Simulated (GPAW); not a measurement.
**MgO: relaxation of cell and atoms with PBEsol+D3(BJ)**

Crystal: MgO.

```
Mg O
1.0
     0.00000    2.09700    2.09700
     2.09700    0.00000    2.09700
     2.09700    2.09700    0.00000
Mg O
1 1
Direct
  0.00000 0.00000 0.00000
  0.50000 0.50000 0.50000
```

The cell is a database's computed one.

```yaml
Program: GPAW 26.7.0
Task: relaxation of cell and atoms
Functional: PBEsol
Dispersion: D3(BJ)
Potentials_or_basis: PAW data sets generated in the run's folder for this functional
Cutoff: 800 eV
Basis: pw
k_mesh: 11 × 11 × 11
Occupations: fermi-dirac, width 0.05 eV
Spin: no spin polarisation
Maxiter: 150
Optimizer: BFGS
Fmax: 0.02 eV/Å
Max_steps: 60
Convergence: density=1e-05 forces=0.0001
```

```yaml
Relaxed_volume: 9.15 Å³/atom
Relaxed_cell: a = 2.958 Å, b = 2.958 Å, c = 2.958 Å, α = 60.00°, β = 60.00°, γ = 60.00°
Space_group_after_relaxing_to_0.05_Å: Fm-3m (No. 225)
Energy_gained_by_relaxing: 0.3 meV/atom
Ionic_steps: 3
Pressure_after_relaxing: 0.0 GPa
Band_gap_on_the_k_mesh: 4.86 eV, direct
Dispersion_energy_per_atom: -0.255 eV
```

Step by step:
```
step  energy change (eV)  largest force (eV/Å)  pressure (GPa)  volume (Å³)
   1              0.0000                0.0000           -1.35        18.44
   2             -0.0002                0.0000           -1.08        18.41
   3             -0.0005                0.0000            0.00        18.29
```

Final structure:
```yaml
crystal:
  lattice:
    - [0.00000, 2.09130, 2.09130]
    - [2.09130, 0.00000, 2.09130]
    - [2.09130, 2.09130, 0.00000]
  atoms:
    - { symbol: Mg, position: [0.00000, 0.00000, 0.00000] }
    - { symbol: O, position: [0.50000, 0.50000, 0.50000] }
```

Levels at points of the mesh, in eV from the valence-band top:
| k point | band 4 | band 5 | band 6 | band 7 | band 8 | band 9 | band 10 | band 11 | band 12 |
| --- | --- | --- | --- | --- | --- | --- | --- | --- | --- |
| (0.00, 0.00, 0.00) | -38.86 | -17.27 | 0.00 | 0.00 | 0.00 | 4.86 | 15.77 | 15.77 | 15.77 |

Wall time 38 s on 1 thread of Arm Neoverse V1 (shared host), peak memory 0.2 GiB.

Caveat: the real-space grid changes only in steps as the cell moves. PBEsol gaps usually lie below the measured ones, often by a third to a half.
